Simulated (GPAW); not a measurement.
Runs of GPAW 26.7.0 on Sn. The structure is cubic, space group Im-3m (No. 229). The conventional cell has a = 3.789 Å, b = 3.789 Å, c = 3.789 Å, α = 90.00°, β = 90.00°, γ = 90.00°. Sn (site symmetry m-3m) has 8 Sn at 3.28 Å as nearest neighbours. This isn't the form of Sn at room conditions, which is tetragonal (white tin).

```csv
level,gap on the mesh (eV),pressure (GPa),relaxed volume (Å³/atom)
PBE+D3(BJ),none,0.1,(a)
PBE,none,0.0,27.44
r2SCAN,none,0.0,26.71
PBE+D4,none,0.1,26.04
```

Alike in all rows: task relaxation of cell and atoms; potentials or basis GPAW PAW data sets (gpaw-data 1.2.1), pw; no spin polarisation; cell relaxed; k mesh 10 × 10 × 10; cutoff (eV) 600; smearing fermi-dirac 0.05 eV.

Task: Estimate the missing entries.

Result: (a) 26.07.

Caveats: the real-space grid changes only in steps as the cell moves; pairwise dispersion overbinds metals, which lowers pressure and volume (some runs); the PAW data sets were made with another functional, which shifts forces and pressure a little (some runs).

A k mesh can miss the band edges, and the runs leave out spin-orbit coupling on Sn.

A gap of «none» marks a metal or a gap under the smearing width.

Wall-clock times: PBE cell relaxation, 39 s; PBE+D4 cell relaxation, 43 s; PBE+D3(BJ) cell relaxation, 44 s; r2SCAN cell relaxation, 3.5 min. They ran on one thread of Arm Neoverse N1. Each time covers all that its run computed. The hosts were shared with other jobs, which can slow a run.
